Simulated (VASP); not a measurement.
Write the native input for VASP 6.6.1 that does the following.

- Task: band structure
- Functional: PBE
- Potentials or basis: VASP PAW PBE potentials, release 64 (Hg, S)
- Cutoff: 520 eV
- k mesh: 8 × 8 × 8
- Occupations: fermi-dirac, width 0.05 eV
- Spin: no spin polarisation
- Further INCAR settings: ALGO = Fast; EDIFF = 1e-07

The structure of HgS lies in POSCAR:

```
HgS
1.0
    0.0000000000      2.9258500000      2.9258500000
    2.9258500000      0.0000000000      2.9258500000
    2.9258500000      2.9258500000      0.0000000000
Hg S
1 1
Direct
    0.0000000000      0.0000000000      0.0000000000
    0.7500000000      0.7500000000      0.7500000000
```

Measurements of this composition are mostly on another form, of space group No. 152.

One way to write it, as run:

INCAR

```
SYSTEM = HgS
PREC = Accurate
ENCUT = 520
EDIFF = 1E-7
ISMEAR = -1
SIGMA = 0.05
LREAL = .FALSE.
LASPH = .TRUE.
NELM = 100
ALGO = Fast
ISIF = 2
LWAVE = .FALSE.
LCHARG = .FALSE.
GGA = PE
```

KPOINTS

```
regular mesh
0
G
  8 8 8
  0 0 0
```

KPOINTS_OPT

```
path GXWKGLUWLK,UX
10
line-mode
reciprocal
 0.0000000000  0.0000000000  0.0000000000  G
 0.5000000000  0.0000000000  0.5000000000  X

 0.5000000000  0.0000000000  0.5000000000  X
 0.5000000000  0.2500000000  0.7500000000  W

 0.5000000000  0.2500000000  0.7500000000  W
 0.3750000000  0.3750000000  0.7500000000  K

 0.3750000000  0.3750000000  0.7500000000  K
 0.0000000000  0.0000000000  0.0000000000  G

 0.0000000000  0.0000000000  0.0000000000  G
 0.5000000000  0.5000000000  0.5000000000  L

 0.5000000000  0.5000000000  0.5000000000  L
 0.6250000000  0.2500000000  0.6250000000  U

 0.6250000000  0.2500000000  0.6250000000  U
 0.5000000000  0.2500000000  0.7500000000  W

 0.5000000000  0.2500000000  0.7500000000  W
 0.5000000000  0.5000000000  0.5000000000  L

 0.5000000000  0.5000000000  0.5000000000  L
 0.3750000000  0.3750000000  0.7500000000  K

 0.6250000000  0.2500000000  0.6250000000  U
 0.5000000000  0.0000000000  0.5000000000  X
```

Potentials or basis: VASP PAW PBE potentials, release 64 (Hg, S).

Command:

```bash
$ cat potpaw_PBE.64/Hg/POTCAR potpaw_PBE.64/S/POTCAR > POTCAR
$ mpirun -np 1 vasp_std > vasp.out
```

It gave:

- Pressure: 4.6 GPa
- Band gap along the path: none (metal or under the smearing width)

Caveat: spin-orbit coupling is left out, which moves the levels of the heavy elements.

Wall time 100 s on 1 thread of AMD EPYC 7R43 64-Core Processor (Zen 3), with other jobs on the host, peak memory 0.17 GiB.
